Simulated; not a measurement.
**YAs across functionals**

```
Y As
1.0
     0.00000    2.89300    2.89300
     2.89300    0.00000    2.89300
     2.89300    2.89300    0.00000
Y As
1 1
Direct
  0.00000 0.00000 0.00000
  0.50000 0.50000 0.50000
```

Atoms are numbered in the order listed.

The cell is COD entry 9008767, as deposited and not checked against the literature; nothing was relaxed.

One fixed cell is solved with several functionals by LAPW (all electrons), scalar-relativistically. A positive pressure means that the functional wants a larger cell.

Numerical set-up: a Γ-centred 12×12×12 k mesh, Fermi–Dirac smearing of 0.05 eV, basis error target 0.25 meV/atom, no spin polarisation.

| setting | P (GPa) | lowest level at Γ above −25 eV, from the valence-band top or, without a gap, the Fermi level (eV) |
| --- | --- | --- |
| PBE | 1.60 | -22.34 |
| LDA | ? | -22.23 |
| PBEsol | -1.56 | -22.23 |
| r²SCAN | 1.68 | ? |

(1) Fill in "lowest level at Γ above −25 eV, from the valence-band top or, without a gap, the Fermi level (eV)" for the row "r²SCAN".

(2) Give the missing entry: row "LDA", column "P (GPa)".

Results:

(1) -23.26.

(2) -3.73.

Run times: 4 timed runs behind this (inputs of 2 atoms) took 29 to 60 s of wall time each, on one thread of Arm Neoverse V1 (where recorded). Launch command: `dft run input.yaml --threads 1 --pin off --max-ram 2048MiB --backend cpu --events-out ev --progress --plain --runs-dir out`. Some hosts were shared, and the program was a development build.
